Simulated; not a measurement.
# Computed properties of ScAs

```
CELL_PARAMETERS angstrom
0.00000 2.74113 2.74113
2.74113 0.00000 2.74113
2.74113 2.74113 0.00000
ATOMIC_POSITIONS crystal
Sc 0.00000 0.00000 0.00000
As 0.50000 0.50000 0.50000
```

Atom numbers follow the list: Sc1, As2.

The cell is the one relaxed in the Materials Project (mp-2052), not relaxed further here; entries there can be hypothetical.

All numbers are computed: DFT, PBEsol, all-electron LAPW, scalar-relativistic; DFT, PBEsol, PAW with the program's default frozen-core files, scalar-relativistic.

For LAPW: a Γ-centred 10×10×10 k mesh, Fermi–Dirac smearing of 0.05 eV, basis error target 0.5 meV/atom, no spin polarisation. PAW takes a cutoff of 420 eV at this cell (files made with PBE, cores remade for this functional). The runs share mesh, smearing and spin set-up. Values come from LAPW unless marked.

| Property | Result |
| --- | --- |
| Pressure at this cell | -3.40 GPa |
| Band gap | none: bands cross the Fermi level, a metal |
| Density of states at the Fermi level (0.2 eV bin) | 0.24 states/eV per cell |
| Löwdin charges (with 0.06 e of the cell spilling out of the atomic basis, so their sizes and signs hang on that basis) | Sc1 0.72, As2 -0.66 e |
| Bader charges (from the PAW run) | Sc1 +1.56, As2 -1.56 e |
| Volume per atom | 20.60 Å³ |

Cost: of two timed runs behind this (inputs of 2 atoms), the shorter needed 10 s of wall time and the longer 13 s, on one thread (processor not recorded). Launch command: `dft run input.yaml --threads 1 --pin off --max-ram 2048MiB --backend cpu --events-out ev --progress --plain --runs-dir out`. The program was a development build.
